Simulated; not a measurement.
**TaC: a single-point run**

The task is a single-point run on TaC. The structure is shown as the input types it.

The COD entry's cell or inner coordinates are ideal or old and differ from later refinements, so a difference from it is no clean test against experiment.

Computed with an electronic-structure code (DFT, r2SCAN, all-electron LAPW, scalar-relativistic; levels and slopes on a fine mesh, independent-particle optical spectra, unless a step's input says otherwise).

## 1. Starting point

Symmetry: Fm-3m, No. 225, cubic system. Conventional cell: a = 8.433 Å, b = 8.433 Å, c = 8.433 Å, α = 90.00°, β = 90.00°, γ = 90.00°. Ta (site symmetry m-3m) is surrounded by 6 C at 4.22 Å. Around C (site symmetry m-3m) lie 6 Ta at 4.22 Å.

Structure file:

```xyz
2
Lattice="0.0000 4.2163 4.2163 4.2163 0.0000 4.2163 4.2163 4.2163 0.0000" Properties=species:S:1:pos:R:3 pbc="T T T"
Ta    0.0000    0.0000    0.0000
C     4.2163    4.2163    4.2163
```

## 2. Running it

input.yaml reads:

```yaml
crystal:
  lattice:
    - [0.0, 4.21630925, 4.21630925]
    - [4.21630925, 0.0, 4.21630925]
    - [4.21630925, 4.21630925, 0.0]
  atoms:
    - { symbol: Ta, position: [0.0, 0.0, 0.0] }
    - { symbol: C, position: [0.5, 0.5, 0.5] }
kpoints:
  mp_grid: { grid: [16, 16, 16] }
scf:
  occupations: { method: fermi_dirac, width: 0.1 }
  max_iter: 100
hamiltonian:
  xc: r2scan
  pseudopotentials: { kind: all_electron, lapw: { basis_error: 0.001 } }
output:
  forces: true
  stress: true
  eigenvalues: true
  eigenstates:
    nscf_kmesh: { grid: [20, 20, 20] }
    de_dk: true
    e_range: [-14, 14]
  optics:
    e_range: [0, 20]
    de: 0.2
    sigma: 0.15
    bands: { spectra_wanted_up_to: 20 }
    nscf_kmesh: { grid: [20, 20, 20] }
    drude_damping: 0.1
checkpoint:
  write: ck
  write_wavefunctions: false
```

The run is started by

```sh
> dft run input.yaml --threads 1 --pin off --max-ram 3072MiB --backend cpu --events-out ev --progress --plain --runs-dir out
```

Q: Will this input give a usable result? If not, why, and what should change?

The run converged and reported no error, with warnings (optics on partly filled bands). That alone doesn't make the input a sound one.

Lengths in bohr were typed where ångström are read, so every distance is 1.89 times too long and the bonds are broken. The shortest distance in the input is 4.22 Å, between atoms 1 (Ta) and 2 (C).

The cure: divide the lengths by 1.8897.

Time and hardware: of two timed runs behind this (inputs of 2 atoms), the shorter took 1.7 min of wall time and the longer 3.1 min, on one thread of Intel Xeon 6975P-C (Granite Rapids). Of these: r2SCAN band structure, 1.7 min. The hosts were shared with other jobs. The program was a development build.
